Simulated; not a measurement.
The elements of this relaxed crystal are hidden behind letters.

```
lattice vectors (Å)
   4.9809    0.0000    0.0000
  -2.4905    4.3136    0.0000
   0.0000    0.0000    3.9825
fractional positions
X 0.1683 0.3365 0.7500
X 0.6635 0.8317 0.7500
X 0.1683 0.8317 0.7500
X 0.8317 0.6635 0.2500
X 0.3365 0.1683 0.2500
X 0.8317 0.1683 0.2500
Z 0.6667 0.3333 0.7500
Z 0.3333 0.6667 0.2500
```

The calculation used an electronic-structure code, DFT PBE, scalar-relativistic, plane waves, PAW. The final run on the 8-atom cell used 420 eV, a Γ-centred 12×12×10 mesh, 0.10 eV smearing and collinear spin.

- Space group: P6_3/mmc (No. 194)
- Conventional cell: a = 4.981 Å, c = 3.983 Å
- Volume per atom: 10.70 Å³
- Density: 7.95 g/cm³
- Formation energy: −0.26 eV/atom
- Gap on the 12×12×10 mesh of the 8-atom cell: 0 eV (a metal)
- Net moment per atom: 0.73 μB

Energies are uncorrected and count from the elements' standard states at the same level.

Question: X is a d-block element of period 4 and Z is a p-block element of period 3. Which elements are they?

Answer: X = Co, Z = Si, so the formula is Co3Si, here in the Ni3Sn (D0_19) type. Density times volume gives a mean mass of 7.95 × 10.70/1.6605 = 51.2 u per atom, and this set has 51.2 u. Co is surrounded by 4 Si at 2.45–2.49 Å and 8 Co at 2.46–2.51 Å; Si is surrounded by 12 Co at 2.45–2.49 Å. Other sets within the hints have nearly the same mass, so mass alone doesn't settle it; this one was computed.

The magnetic state reached may not be the lowest. Symmetry constrained the relaxation, so the result can be a saddle point.

Wall time of the runs with 8 atoms in the input, where recorded: PBE single point, 26 s; PBE cell relaxation, 9.2 min. They ran on one thread of Intel Xeon Platinum 8259CL (Skylake/Cascade Lake). Launch command: `dft run input.yaml --threads 1 --pin off --max-ram 2560MiB --backend cpu --events-out ev --progress --plain --runs-dir out`. The times give a sense of scale, and aren't a controlled comparison. The hosts were shared, and the program was a development build.
